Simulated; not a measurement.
Runs of the program on Mo2C. The structure is trigonal, space group P-3m1 (No. 164). The conventional cell has a = 3.056 Å, b = 3.056 Å, c = 4.639 Å, α = 90.00°, β = 90.00°, γ = 120.00°. Mo (site symmetry 3m) has 3 C at 2.11 Å as nearest neighbours. C (site symmetry -3m) is surrounded by 6 Mo at 2.11 Å. The cell comes from a database or a generator and needn't be the stable form of this composition.

```tsv
task	potentials or basis	k mesh	cutoff (eV)	smearing	basis error allowed	mesh quality	gap on the mesh (eV)	pressure (GPa)	largest force (eV/Å)
band structure	all-electron LAPW, non-relativistic	10 × 10 × 6	304	fermi-dirac 0.05 eV	0.002 eV/atom	not flagged	-	-1.6	0.11
phonons	all-electron LAPW, scalar-relativistic	10 × 10 × 6	321	fermi-dirac 0.05 eV	0.002 eV/atom	not flagged	none	-	0.12
single point	all-electron LAPW, scalar-relativistic	10 × 10 × 6	328	fermi-dirac 0.05 eV	0.001 eV/atom	not flagged	none	-5.8	0.12
density of states	all-electron PAW datasets made for the crystal	10 × 10 × 6	360	fermi-dirac 0.05 eV	-	not flagged	none	-5.8	0.12
band structure	all-electron LAPW, inner shells corrected to Dirac's equation	10 × 10 × 6	303	fermi-dirac 0.05 eV	0.002 eV/atom	not flagged	-	-5.8	0.12
single point	all-electron LAPW, scalar-relativistic	6 × 6 × 4	303	fermi-dirac 0.03 eV	0.002 eV/atom	coarse	none	(a)	0.23
band structure	all-electron LAPW, scalar-relativistic	10 × 10 × 6	303	fermi-dirac 0.05 eV	0.002 eV/atom	not flagged	-	-5.8	0.12
```

Alike in all rows: level PBEsol; no spin polarisation; cell as given.

Problem. Estimate the missing entries.

Solution. (a) -6.0.

Caveats: some runs use coarse meshes; relativity is left out, which matters for the heavier elements (some runs); a metal's response needs a denser mesh (some runs); the program listed the state as in doubt (some runs); the program warned that the printed levels may be off, so bands, gaps and densities of states are rough (some runs); the k mesh is thin for a metal, which can move the energy by tens of meV per atom (some runs).

A k mesh can miss the band edges, and the runs leave out spin-orbit coupling on Mo.

A gap of «none» marks a metal or a gap under the smearing width.

Not every run made on this cell is shown here.

Time and hardware: 7 timed runs behind this needed 6.2 s to 3.6 min of wall time each (median 50 s), on 2 threads of various AMD EPYC and Arm Neoverse processors. Of these: PBEsol single point (2 runs, 3 atoms), 6.2 to 24 s each; PBEsol band structure (3 runs, 3 atoms), 50 to 58 s each; PBEsol phonon run, 3.6 min. Launch command: `dft run input.yaml --threads 2 --pin off --max-ram 8192MiB --backend cpu --events-out ev --progress --plain --runs-dir out`. This isn't a like-for-like benchmark. The hosts were shared with other jobs. The program was a development build.
